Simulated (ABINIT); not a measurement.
A calculation with ABINIT 10.8.3 (patched build) of Ta2C (native input, structure from a POSCAR):

The input run.abi:

```
# Pseudopotentials
pp_dirpath "./"
pseudos "Ta.GGA_PBE-JTH.xml, C.GGA_PBE-JTH.xml"

# Structure
structure "poscar:POSCAR"
natom 3

# Plane-wave basis
ecut 19.0
pawecutdg 38.0

# k points
kptopt 1
ngkpt 10 10 6
nshiftk 1
shiftk 0.0 0.0 0.0

# Exchange and correlation
ixc 11

# Bands and occupations
nband 19
occopt 3
tsmear 0.05 eV

# SCF cycle
nstep 100
tolvrs 1.0e-9

# Output
iomode 3
prtwf 0
prtden 0
prteig 0
prtebands 0
enunit 1
```

POSCAR

```
Ta2C
1.0
    3.1059000000      0.0000000000      0.0000000000
   -1.5529500000      2.6897883016      0.0000000000
    0.0000000000      0.0000000000      4.9464000000
Ta C
2 1
Direct
    0.6666666667      0.3333333333      0.7479900000  Ta
    0.3333333333      0.6666666667      0.2520100000  Ta
    0.0000000000      0.0000000000      0.0000000000  C
```

Potentials or basis: JTH PAW PBE v2.0.

The run is started by

```console
$ abinit run.abi > log 2>&1
```

**Question.** Write the same calculation in another form: ASE script, Cartesian positions.

**Answer.** As run:

run.py

```python
import json, os
import numpy as np
from ase.units import GPa
from ase.calculators.abinit import Abinit, AbinitProfile
from ase.io import read

atoms = read('Ta2C.xyz')

profile = AbinitProfile(command='abinit', pp_paths=[os.path.abspath('pseudos')])
params = dict(
    pps='pawxml', xc='PBE',
    ecut=517.0163,
    pawecutdg=1034.0327,
    kptopt=1,
    ngkpt=[10, 10, 6],
    nshiftk=1,
    shiftk=[0.0, 0.0, 0.0],
    ixc=11,
    nband=19,
    occopt=3,
    tsmear=0.05,
    nstep=100,
    tolvrs=1e-09,
    prtwf=0,
    prtden=0,
)

atoms.calc = Abinit(profile=profile, directory='run', **params)
energy = atoms.get_potential_energy()
forces = atoms.get_forces()
stress = atoms.get_stress()
print(f'energy {energy:.6f} eV')
print('forces (eV/A)')
print(np.round(forces, 5))
print('stress (GPa, Voigt, tension positive)', np.round(stress / GPa, 4))
json.dump(dict(energy=energy, forces=forces.tolist(), stress=stress.tolist(), cell=atoms.cell.tolist(), frac=atoms.get_scaled_positions(wrap=False).tolist()), open('results.json', 'w'))
```

The input Ta2C.xyz:

```xyz
3
Lattice="3.1059000000 0.0000000000 0.0000000000 -1.5529500000 2.6897883016 0.0000000000 0.0000000000 0.0000000000 4.9464000000" Properties=species:S:1:pos:R:3 pbc="T T T"
Ta     1.5529500002      0.8965961004      3.6998577360
Ta    -0.0000000002      1.7931922012      1.2465422640
C      0.0000000000      0.0000000000      0.0000000000
```

Potentials or basis: JTH PAW PBE v2.0.

The run is started by

```bash
$ python run.py
```

Both were run:

|  | native input, structure from a POSCAR | ASE script, Cartesian positions |
| --- | --- | --- |
| Pressure | 3.9 GPa | 3.9 GPa |
| Largest force | 0.226 eV/Å | 0.226 eV/Å |
| Band gap on the k mesh | none (metal or under the smearing width) | none (metal or under the smearing width) |
| Valence electrons inside the program's atomic spheres | Ta 10.63; C 2.54 | Ta 10.63; C 2.54 |

Keys that steer only the numerical path or the files written may differ.

Of two timed runs behind this (PBE single point; inputs of 3 atoms), the shorter needed 62 s of wall time and the longer 78 s, on one thread of Intel Xeon. The hosts were shared with other jobs, which can slow a run.
